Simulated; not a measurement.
TiB2 under changes of volume

One of the cells (8.552 Å³/atom); the others are scaled copies at fixed shape and fractional positions:

```xyz
3
Lattice="3.0292 0.0000 0.0000 -1.5146 2.6234 0.0000 0.0000 0.0000 3.2284" Properties=species:S:1:pos:R:3 pbc="T T T"
Ti    0.0000    0.0000    0.0000
B     1.5146    0.8745    1.6142
B     0.0000    1.7489    1.6142
```

| Property | Result |
| --- | --- |
| Program | unnamed code |
| Functional | r2SCAN |
| Potentials or basis | all-electron LAPW, scalar-relativistic |
| Cutoff | 281 eV (chosen from the basis error) |
| Basis error allowed | 0.002 eV/atom |
| k mesh | 10 × 10 × 8 |
| Occupations | fermi-dirac, width 0.05 eV |
| Spin | no spin polarisation |

```tsv
volume (Å³/atom)	energy over the lowest point (meV/atom)	pressure (GPa)
8.039	23.65	16.8
8.210	9.25	10.2
8.381	1.59	4.3
8.552	0.00	-1.2
8.723	?	?
8.894	12.88	-10.6
9.065	26.37	-14.6
```

What does the run at 8.723 Å³/atom give?

Energy over the lowest point 3.92 meV/atom; pressure -6.1 GPa.

Worked out: A Birch-Murnaghan fit of order 3 (a polynomial in V^(-2/3)) to the other rows has its minimum at 8.51 Å³/atom with B0 = V·E''(V) = 263 GPa and B' = 3.9 at fixed shape and positions, which overstates the stiffness. It gives 3.94 meV/atom at 8.723 Å³/atom, against the run's 3.92, and -dE/dV = -6.1 GPa, against -6.1.

Energies are extrapolated to zero smearing.

Time and hardware: 7 timed runs behind this (r2SCAN single point; inputs of 3 atoms) needed 4.2 to 4.9 s of wall time each (median 4.6 s), on 2 threads of Intel Xeon Platinum 8375C (Ice Lake). Launch command: `dft run input.yaml --threads 2 --pin off --max-ram 6144MiB --backend cpu --events-out ev --progress --plain --runs-dir out`. The hosts were shared, and the program was a development build.
